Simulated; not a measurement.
Crystal: SrNbO3.

```
Nb Sr O
1.0
     4.06969    0.00000    0.00000
     0.00000    4.06969    0.00000
     0.00000    0.00000    4.06969
Nb Sr O
1 1 3
Cartesian
  0.0000 0.0000 0.0000
  2.0348 2.0348 2.0348
  2.0348 0.0000 0.0000
  0.0000 0.0000 2.0348
  0.0000 2.0348 0.0000
```

The cell comes from a database or a generator and needn't be the stable form of this composition.

Base run:

```yaml
Program: an electronic-structure code
Functional: PBEsol
Potentials_or_basis: all-electron LAPW, scalar-relativistic
Cutoff: 349 eV
Density_cutoff: 1397 eV
Basis_error_allowed: 0.002 eV/atom
k_mesh: 7 × 7 × 7
Occupations: fermi-dirac, width 0.05 eV
Spin: no spin polarisation
```

Its results: pressure -6.8 GPa.

Task: The run is repeated on the same cell with these changes: functional from PBEsol to r2SCAN. What comes out?

Result: Pressure -4.5 GPa.

Caveats: an odd number of electrons without spin polarisation forces a metal; a magnetic or distorted state may lie lower.

Not every run made on this cell is shown here.

Wall time of the runs with 5 atoms in the input: PBEsol band structure, 17 s; r2SCAN band structure, 18 s. They ran on 4 threads of Arm Neoverse V1. The times give a sense of scale, and aren't a controlled comparison. The hosts were shared, so the times are rough. The program was a development build.
